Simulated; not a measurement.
# CaF2 (Fm-3m)

Method: DFT PBE, scalar-relativistic, plane waves, PAW.

Settings: cutoff 420 eV, Γ-centred mesh 8×8×8 on the computed 3-atom cell, Gaussian smearing of 0.02 eV; no spin polarisation.

The structure is relaxed at this level of theory with its symmetry kept.

```
Ca F
1.0
     0.00000    2.75521    2.75521
     2.75521    0.00000    2.75521
     2.75521    2.75521    0.00000
Ca F
1 2
Direct
  0.00000 0.00000 0.00000
  0.25000 0.25000 0.25000
  0.75000 0.75000 0.75000
```

```
Space group                                                                                                                                 : Fm-3m (No. 225)
Volume per atom                                                                                                                             : 13.94 Å³
Formation energy from the elements' standard states (uncorrected)                                                                           : -3.921 eV/atom
Kohn–Sham band gap                                                                                                                          : 7.14 eV, indirect from X to Γ
Löwdin character of the top 1 eV of the valence band                                                                                        : F 2p 98 %
Electron masses at the edge by Cartesian direction of the standard setting (m_e; degenerate bands sorted by energy; no spin-orbit coupling) : x: 0.55; y: 0.55; z: 0.55
Hole masses at the edge by Cartesian direction of the standard setting (m_e; degenerate bands sorted by energy; no spin-orbit coupling)     : x: 0.82; y: 7.6; z: 7.6
Bulk modulus                                                                                                                                : 78 GPa
Its pressure derivative                                                                                                                     : 4.7
Bader charges (e)                                                                                                                           : Ca (1 in the cell) 1.67, F (2 in the cell) -0.83
```

Time and hardware: 13 of the runs behind this took 0.85 to 13 s of wall time each (median 1.2 s), on 1 to 4 threads of Arm Neoverse V1 or Intel Xeon Platinum 8375C (Ice Lake), where recorded. Among them: PBE single point (8 runs), 0.85 to 13 s each on one thread; PBE cell relaxation, 2.8 s on 4 threads. Launch command of the longest: `dft run input.yaml --threads 1 --pin off --max-ram 2560MiB --backend cpu --events-out ev --progress --plain --runs-dir out`. The times give a sense of scale, and aren't a controlled comparison. Some hosts were shared, so the times are rough. The program was a development build.
